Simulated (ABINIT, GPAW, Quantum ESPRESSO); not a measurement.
**CuF2: programs and potentials compared**

```
CELL_PARAMETERS angstrom
3.74701 0.00000 0.00000
0.00000 3.74701 0.00000
0.00000 0.00000 3.60731
ATOMIC_POSITIONS crystal
Cu 0.00000 0.00000 0.00000
F 0.00000 0.50000 0.00000
F 0.50000 0.00000 0.00000
```

The cell comes from a database or a generator and needn't be the stable form of this composition.

Alike in all runs: task single point; functional PBEsol; k mesh 7 × 7 × 7; occupations fermi-dirac, width 0.05 eV; no spin polarisation; no spin-orbit coupling. Pressure is positive in compression and, in plane waves, holds the error of the finite cutoff.

```tsv
program and potentials	plane-wave cutoff (eV)	notes	pressure (GPa)
ABINIT, PseudoDojo NC SR PBEsol v0.4.1 standard	1252	11 valence electrons an atom on average	-3.18
Quantum ESPRESSO, GBRV 1.5 PBEsol	762	11 valence electrons an atom on average	?
GPAW, PAW data sets generated for this functional	800	8.33 valence electrons an atom on average; this data set often lies off other programs	-2.82
```

Q: Estimate from the other rows what the run with Quantum ESPRESSO, GBRV 1.5 PBEsol gave.

A: Pressure -2.97 GPa. The other rows, which needn't bracket it: pressure -3.18 to -2.82.

Wall times with 3 atoms in the input: PBEsol single point in Quantum ESPRESSO, 11 s on 2 MPI ranks of AMD EPYC 9R45 (Zen 5). The hosts were shared with other jobs, which can slow a run. Quantum ESPRESSO was version 7.5.
